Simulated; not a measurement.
A crystal relaxed with r2SCAN has space group Ibam (No. 72) and a = 7.244 Å, b = 14.248 Å, c = 7.013 Å.

```csv
atom,site,x,y,z
Ba,8j,0.7957,0.8636,0.5000
Xx,4b,0.5000,0.0000,0.2500
Sb,8j,0.7953,0.6101,0.5000
```

r2SCAN gives an indirect gap of 0.61 eV, from Γ to X; the least direct gap is 0.77 eV at X. HSE06 gives an indirect gap of 0.82 eV, from Γ to X; the least direct gap is 1.02 eV at X. The PBE gap is indirect, 0.38 eV (Γ to X), below the direct gap of 0.56 eV at X. Meshes: r2SCAN 6×6×6, HSE06 4×4×4, PBE 6×6×6.

Q: Which element is Xx?
A. Cd
B. Mg
C. Zn
D. Hg

A: C. Xx is Zn: Ba2ZnSb2 (from a published structure). Ba has 2 Zn at 3.38 Å and 6 Sb at 3.57–3.64 Å; Zn has 4 Sb at 2.78 Å and 4 Ba at 3.38 Å; Sb has 2 Zn at 2.78 Å and 6 Ba at 3.57–3.64 Å.

No spin polarisation; the structure comes from an open crystallographic database, the properties from the calculation.

No spin-orbit coupling is included; it can move band edges with weight on the heavy atoms by tenths of an eV.

Cost: 6 timed runs behind this (inputs of 10 atoms) needed 69 s to 4.1 min of wall time each (median 1.9 min), on 2 threads of AMD EPYC 7R13 (Zen 3), plus one NVIDIA H100 GPU for 2 of the runs. The hosts were shared, and the program was a development build.
